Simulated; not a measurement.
# CrF3: the cost of one run

All numbers below are computed with an electronic-structure code (DFT, r2SCAN, with U_eff = 6.19 eV on Cr d, collinear spin, plane waves, PAW).

## 1. The cell

The structure is trigonal, space group R-3c (No. 167). The conventional cell has a = 4.747 Å, b = 4.747 Å, c = 13.297 Å, α = 90.00°, β = 90.00°, γ = 120.00°. Cr (site symmetry -3) is surrounded by 6 F at 1.90 Å. F (site symmetry 2) has 2 Cr at 1.90 Å as nearest neighbours.

Symmetry-reduced, conventional setting; the input below types the cell that was run:

```cif
data_structure
_symmetry_space_group_name_H-M 'R-3c:H'
_symmetry_Int_Tables_number 167
_cell_length_a 4.7467
_cell_length_b 4.7467
_cell_length_c 13.2970
_cell_angle_alpha 90.000
_cell_angle_beta 90.000
_cell_angle_gamma 120.000
_cell_volume 259.46
loop_
_atom_site_label
_atom_site_type_symbol
_atom_site_symmetry_multiplicity
_atom_site_Wyckoff_symbol
_atom_site_fract_x
_atom_site_fract_y
_atom_site_fract_z
_atom_site_occupancy
Cr1 Cr 6 b 0.00000 0.00000 0.50000 1
F1 F 18 e 0.98473 0.66667 0.41667 1
```

It starts from an earlier solution of the starting cell (checkpoint.read).

## 2. The walk to rest

input.yaml reads:

```yaml
crystal:
  lattice:
    - [2.37336611, 1.37026447, 4.43231867]
    - [-2.37336611, 1.37026447, 4.43231867]
    - [0.0, -2.74052895, 4.43231867]
  atoms:
    - { symbol: Cr, position: [0.0, 0.0, 0.0] }
    - { symbol: Cr, position: [0.5, 0.5, 0.5] }
    - { symbol: F, position: [0.9014, 0.5986, 0.25] }
    - { symbol: F, position: [0.25, 0.9014, 0.5986] }
    - { symbol: F, position: [0.5986, 0.25, 0.9014] }
    - { symbol: F, position: [0.0986, 0.4014, 0.75] }
    - { symbol: F, position: [0.75, 0.0986, 0.4014] }
    - { symbol: F, position: [0.4014, 0.75, 0.0986] }
  symmetry: { detect: false, time_reversal: true }
kpoints:
  mp_grid: { grid: [5, 5, 5], shift: [0, 0, 0] }
magnetization:
  spin_polarized: true
scf:
  occupations: { method: gaussian, width: 0.0491 }
  lower_state_search: "off"
hamiltonian:
  pseudopotentials: { kind: paw }
  xc: r2scan
  hubbard:
    projectors: all-electron-ortho-atomic
    sites: [{ species: Cr, l: d, u_eff: 6.19 }]
basis:
  ecutwfc: 500
  fft_grid_basis: typed
relax:
  max_steps: 40
output:
  forces: true
  stress: true
  eigenvalues: true
  bader: true
  populations: true
  elf: true
  write_potential: true
  volumetric_format: npy
  dos:
    e_range: [-12, 8]
    de: 0.05
    projected: { site_lists: { Cr: [Cr], F: [F] } }
  write_density: true
checkpoint:
  read: saved_state
```

Started as:

```bash
dft run input.yaml --threads 2 --pin off --max-ram 4096MiB --backend cpu --events-out ev --progress --plain --runs-dir out
```

Q: Estimate wall time and peak memory on 2 threads of Arm Neoverse V2, shared host.

About 6.8 min, with a peak of 1.2 GiB.
